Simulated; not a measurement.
**⁸⁷Rb NMR of the central transition in Rb3MgH5**

Cell: a Materials Project structure (computed, not necessarily an observed phase), taken as it stands.

Space group I4/mcm (No. 140); a = 8.0247, c = 12.3238 Å.

```csv
site,Wyckoff,site symmetry,x,y,z
Rb1,8h,m.2m,0.6856,0.1856,0.0000
Rb5,4a,422,0.0000,0.0000,0.2500
Mg,4b,-42m,0.5000,0.0000,0.2500
H9,16l,..m,0.6291,0.1291,0.3419
H17,4c,4/m..,0.0000,0.0000,0.5000
```

One atom of each set is listed; the run and its k-mesh use a cell of 18 atoms with edges of 8.38, 8.38, 8.38 Å.

Method: Kohn–Sham DFT, r2SCAN, plane waves and PAW, scalar-relativistic, 500 eV cutoff, Γ-centred 5×5×5 k-points, Fermi–Dirac smearing 0.02 eV.

⁸⁷Rb has I = 3/2 and Q = 133.5 mb (Pyykkö 2018); at 11.7 T its Larmor frequency is ν₀ = 163.6 MHz. Only the quadrupole interaction is simulated: positions count from each site's isotropic chemical shift, and shift anisotropy, dipolar and J coupling are left out.

**Question.** Give C_Q, η, the quadrupolar product P_Q = |C_Q|(1 + η²/3)^½, the second-order isotropic shift and the breadth of the pattern (static powder) for each Rb site.

**Answer.** 

| site | first shell | C_Q (MHz) | η | P_Q (MHz) | δ_QIS (ppm) | breadth (kHz) |
| --- | --- | --- | --- | --- | --- | --- |
| Rb1 | 8 H at 2.87–3.22 Å | -12.3 | 0.46 | 12.7 | -150 | 169 |
| Rb5 | 10 H at 3.08–3.35 Å | -9.19 | 0.00 | 9.19 | -78.9 | 67.2 |

δ_QIS = −(ν_Q²/30ν₀²)[I(I+1) − 3/4](1 + η²/3) × 10⁶ ppm with ν_Q = 3|C_Q|/[2I(2I−1)]; it falls as 1/B₀² in ppm, and the breadth as 1/B₀ in kHz.

An axis of threefold or higher order runs through Rb5, so V_zz lies along it and η is zero.

Without spin–orbit coupling (the program notes it for Rb) the gradients can shift by some per cent, and by up to a factor of two, as the program warns.

Hardware: 1 thread of Arm Neoverse V2 (aarch64; 8 cores open to the job, memory cap 2.5 GiB, no GPU), a shared host with a load of 0.6 a core. Wall time 61 s, CPU time 61 s, peak memory 1.9 GiB.
